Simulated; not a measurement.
SrGaGeH: frozen-core PAW against all-electron methods

```
Sr Ga Ge H
1.0
     4.22210    0.00000    0.00000
    -2.11105    3.65645    0.00000
     0.00000    0.00000    4.86972
Sr Ga Ge H
1 1 1 1
Cartesian
  0.0000 0.0000 0.0000
  2.1111 1.2188 2.7197
  0.0000 2.4376 2.1436
  2.1111 1.2188 4.4100
```

Atoms are numbered in the order listed.

The cell is COD entry 4124013, as deposited and not checked against the literature; nothing was relaxed. The listed cell was then made from it by scaling, straining or moving an atom.

All numbers are computed: DFT, PBEsol, PAW with the program's default frozen-core files, scalar-relativistic; DFT, PBEsol, all-electron PAW with datasets made for the crystal, scalar-relativistic; DFT, PBEsol, all-electron LAPW, scalar-relativistic.

For PAW: a Γ-centred 8×8×6 k mesh, Fermi–Dirac smearing of 0.03 eV, cutoff 420 eV, no spin polarisation; the PAW files were made with PBE, and the program remakes their frozen cores for this functional. The crystal-made all-electron datasets (AE datasets) take a cutoff of 380 eV at this cell. LAPW targets a basis error of 1 meV/atom. The runs share mesh, smearing and spin set-up. Plane-wave (PAW) pressures include the program's estimate of the Pulay term.

Stress and pressure are positive in compression.

```json
{"quantity": "pressure (GPa)", "PAW": "-0.48", "AE datasets": "-0.48", "LAPW": "-0.48"}
{"quantity": "stress xx (GPa)", "PAW": "-1.00", "AE datasets": "-0.99", "LAPW": "-0.99"}
{"quantity": "stress zz (GPa)", "PAW": "0.55", "AE datasets": "0.55", "LAPW": "0.55"}
{"quantity": "force on Sr1, z (eV/Å)", "PAW": "0.038", "AE datasets": "0.039", "LAPW": "0.039"}
{"quantity": "force on Ga2, z (eV/Å)", "PAW": "-0.260", "AE datasets": "-0.258", "LAPW": "-0.257"}
{"quantity": "force on Ge3, z (eV/Å)", "PAW": "-0.089", "AE datasets": "-0.090", "LAPW": "-0.090"}
{"quantity": "force on H4, z (eV/Å)", "PAW": "0.311", "AE datasets": "0.309", "LAPW": "0.309"}
{"quantity": "band gap (eV)", "PAW": "0.402", "AE datasets": "0.403", "LAPW": "0.403"}
```

PAW's pressure differs from the LAPW value by about 0.01 GPa or less.

Time and hardware: 3 timed runs behind this (inputs of 4 atoms) took 7.2 to 54 s of wall time each, on one thread of Intel Xeon 6975P-C (Granite Rapids). Launch command: `dft run input.yaml --threads 1 --pin off --max-ram 4096MiB --backend cpu --events-out ev --progress --plain --runs-dir out`. The hosts were shared with other jobs. The program was a development build.
